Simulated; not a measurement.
# TiAu: properties at the relaxed cell

The task here is to estimate one member of a computed series from the others.

Computed with an electronic-structure code (DFT PBE, scalar-relativistic, plane waves, PAW, unless a step's input says otherwise).

1 further run of the same task is left out (set aside as unsound or not needed).

## The starting structure

Symmetry: Pm-3m, No. 221, cubic system. The conventional cell has a = 3.264 Å, b = 3.264 Å, c = 3.264 Å, α = 90.00°, β = 90.00°, γ = 90.00°. Ti (site symmetry m-3m) has 8 Au at 2.83 Å as nearest neighbours. Au (site symmetry m-3m) has 8 Ti at 2.83 Å as nearest neighbours.

Coordinates:

```
Ti Au
1.0
     3.26363    0.00000    0.00000
     0.00000    3.26363    0.00000
     0.00000    0.00000    3.26363
Ti Au
1 1
Direct
  0.50000 0.50000 0.50000
  0.00000 0.00000 0.00000
```

It is the result of an earlier relaxation at this level (volume 17.38 Å³/atom; gap on the mesh: none (metal)).

Set-up of the first run:

Contents of input.yaml:

```yaml
crystal:
  lattice:
    - [3.263625467, 0.0, 0.0]
    - [0.0, 3.263625467, 0.0]
    - [0.0, 0.0, 3.263625467]
  atoms:
    - { symbol: Ti, position: [0.5, 0.5, 0.5] }
    - { symbol: Au, position: [0.0, 0.0, 0.0] }
basis:
  ecutwfc: 420
kpoints:
  mp_grid: { grid: [14, 14, 14] }
  band_path:
    path:
      - [[0.0, 0.0, 0.0], [0.0, 0.5, 0.0], [0.5, 0.5, 0.0], [0.0, 0.0, 0.0], [0.5, 0.5, 0.5], [0.0, 0.5, 0.0]]
      - [[0.5, 0.5, 0.5], [0.5, 0.5, 0.0]]
    npoints: 14
hamiltonian:
  xc: pbe
scf:
  occupations: { method: gaussian, width: 0.1 }
output:
  forces: true
  stress: true
  eigenvalues: true
  populations: true
  dos: { projected: true, de: 0.02, nscf_kmesh: { grid: [21, 21, 21] } }
  bader: true
```

Steps of the session up to this table: Electronic structure at the relaxed geometry; The cell as listed, for comparison; Point at V/V0 = 0.97; Volume × 1.03; The cell scaled to 0.94 of its volume; Volume × 1.06; Point at V/V0 = 0.91; Point at V/V0 = 1.10; Point at V/V0 = 0.88.

One of the session's tables, all rows but one given; the rest of the session is left out.

It belongs to the step «Fit of the equation of state». 

| volume (Å³/atom) | energy above the lowest point (meV/atom) | pressure (GPa) |
| --- | --- | --- |
| 15.295 | 139.8 | 24.39 |
| 15.817 | ? | ? |
| 16.338 | 30.5 | 10.10 |
| 16.859 | 7.0 | 4.60 |
| 17.381 | 0.0 | -0.03 |
| 17.902 | 6.9 | -3.92 |
| 18.424 | 25.3 | -7.18 |
| 19.119 | 64.8 | -10.72 |

Q: Estimate the row for volume (Å³/atom) = 15.817 from the others.

Worked estimate for «energy above the lowest point (meV/atom)». A straight line through the neighbours (15.295, 139.8) and (16.338, 30.5) gives 139.8 + (30.5 − 139.8) × (15.817 − 15.295) / (16.338 − 15.295) = 85.1; a parabola fitted to 3 rows on both sides gives 74.7.

As computed: energy above the lowest point (meV/atom): 73.5; pressure (GPa): 16.63. In «energy above the lowest point (meV/atom)» the line misses by +11.6 and the parabola by +1.2.

Wall-clock times with 2 atoms in the input, where recorded: PBE cell relaxation, 4.1 s on 2 threads of AMD EPYC 9R45 (Zen 5); PBE single point (9 runs), 3.6 to 27 s each on one thread (processor not recorded). This isn't a like-for-like benchmark. Some hosts were shared, and the program was a development build.
